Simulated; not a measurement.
Equilibrium volume of FeCo by functional

```cif
data_structure
_symmetry_space_group_name_H-M 'Pm-3m'
_symmetry_Int_Tables_number 221
_cell_length_a 2.8570
_cell_length_b 2.8570
_cell_length_c 2.8570
_cell_angle_alpha 90.000
_cell_angle_beta 90.000
_cell_angle_gamma 90.000
_cell_volume 23.32
loop_
_atom_site_label
_atom_site_type_symbol
_atom_site_symmetry_multiplicity
_atom_site_Wyckoff_symbol
_atom_site_fract_x
_atom_site_fract_y
_atom_site_fract_z
_atom_site_occupancy
Fe1 Fe 1 b 0.50000 0.50000 0.50000 1
Co1 Co 1 a 0.00000 0.00000 0.00000 1
```

The runs use the primitive cell with vectors (2.857, 0.000, 0.000), (0.000, 2.857, 0.000), (0.000, 0.000, 2.857) Å, to which the k mesh refers.

The structure is cubic, space group Pm-3m (No. 221). Conventional cell: a = 2.857 Å, b = 2.857 Å, c = 2.857 Å, α = 90.00°, β = 90.00°, γ = 90.00°. Fe (site symmetry m-3m) is surrounded by 8 Co at 2.47 Å. Around Co (site symmetry m-3m) lie 8 Fe at 2.47 Å.

The cell is COD entry 9004229, as deposited and not checked against the literature; nothing was relaxed.

Other magnetic orders may lie lower; this is the state that the run reached.

All-electron LAPW, scalar-relativistic.

Sampling and basis: a Γ-centred 13×13×13 k mesh, Fermi–Dirac smearing of 0.05 eV, basis error target 0.25 meV/atom, spin-polarised from start moments Fe1 3, Co2 2 μB.

With PBE, a Birch–Murnaghan fit over five volumes gives V0 = 11.51 Å³/atom, B0 = 191.5 GPa and B0′ = 4.40. At the listed cell (11.66 Å³/atom) the functionals give these pressures:

```csv
functional,P (GPa)
PBE,-2.40
LDA,-19.29
PBEsol,-11.41
r²SCAN,-3.49
```

Question: Taking the stiffness at this cell, B = B0 + B0′P = 181.0 GPa, to hold for all functionals, estimate each one's zero-pressure volume for this shape.

Answer: Murnaghan's form from the cell, V0 = V (1 − B0′P/B)^(−1/B0′), gives PBEsol 11.03, r²SCAN 11.45 Å³/atom, against 11.51 for PBE; in length, PBEsol -1.4 %, r²SCAN -0.2 % from PBE. Each functional's own stiffness differs, by 20 to 30 % at times, and the shifts of volume are uncertain by as much. LDA lies too far from zero pressure for this estimate.

Run times: 8 timed runs behind this (inputs of 2 atoms) took 42 to 80 s of wall time each (median 56 s), on one thread (processor not recorded). The program was a development build.
